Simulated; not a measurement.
Input, command and steps of a relaxation.

```yaml
crystal:
  lattice:
    - [4.8311488268, 0.0, 0.0]
    - [-2.4155744134, 4.1838976134, 0.0]
    - [0.0, 0.0, 4.1495808512]
  atoms:
    - { symbol: Ba, position: [0.0, 0.0, 0.0] }
    - { symbol: Au, position: [0.3333333333, 0.6666666667, 0.5] }
    - { symbol: Au, position: [0.6666666667, 0.3333333333, 0.5] }
basis:
  ecutwfc: 420
kpoints:
  mp_grid: { grid: [12, 12, 10] }
hamiltonian:
  xc: pbesol
scf:
  occupations: { method: gaussian, width: 0.1 }
output:
  forces: true
  stress: true
  eigenvalues: true
relax:
  adjacent_minimum: "off"
  f_tol: 0.01
  max_steps: 30
  cell: { stress_tol: 0.1, fix: [volume] }
```

```bash
dft run input.yaml --threads 1 --pin off --max-ram 2560MiB --backend cpu --events-out ev --progress --plain --runs-dir out
```

The calculation used DFT PBEsol, scalar-relativistic, plane waves, PAW.

The volume is held at 1.03 times that of the relaxed cell.

Of 4 frames 3 are shown, positions in Å and forces in eV/Å; the SCF threshold varies from step to step. Steps run on the plane waves of an earlier cell, with a Pulay correction in the pressure. The basis is chosen afresh for the last frame, the zero of the energies, and at times for earlier ones too; energy and pressure step there, also at an unchanged geometry.

```xyz
3
Lattice="4.8311 0.0000 0.0000 -2.4156 4.1839 0.0000 0.0000 0.0000 4.1496" Properties=species:S:1:pos:R:3:forces:R:3 pbc="T T T" step=1 free_energy_over_end_meV_per_atom=1.04 pressure_GPa=-1.66
Ba    0.0000    0.0000    0.0000    0.0000    0.0000    0.0000
Au    0.0000    2.7893    2.0748    0.0000    0.0000    0.0000
Au    2.4156    1.3946    2.0748    0.0000    0.0000    0.0000
3
Lattice="4.8098 0.0000 0.0000 -2.4049 4.1654 0.0000 0.0000 0.0000 4.1865" Properties=species:S:1:pos:R:3:forces:R:3 pbc="T T T" step=2 free_energy_over_end_meV_per_atom=0.14 pressure_GPa=-1.42
Ba    0.0000    0.0000    0.0000    0.0000    0.0000    0.0000
Au    0.0000    2.7769    2.0933    0.0000    0.0000    0.0000
Au    2.4049    1.3885    2.0933    0.0000    0.0000    0.0000
3
Lattice="4.7968 0.0000 0.0000 -2.3984 4.1541 0.0000 0.0000 0.0000 4.2092" Properties=species:S:1:pos:R:3:forces:R:3 pbc="T T T" step=4 free_energy_over_end_meV_per_atom=0.00 pressure_GPa=-1.27
Ba    0.0000    0.0000    0.0000    0.0000    0.0000    0.0000
Au    0.0000    2.7694    2.1046    0.0000    0.0000    0.0000
Au    2.3984    1.3847    2.1046    0.0000    0.0000    0.0000
```

Time: 52 s on 1 thread of Arm Neoverse V2, with other jobs on the host, peak memory 0.49 GiB.

Spin–orbit coupling is left out, which can shift energies with elements as heavy as these.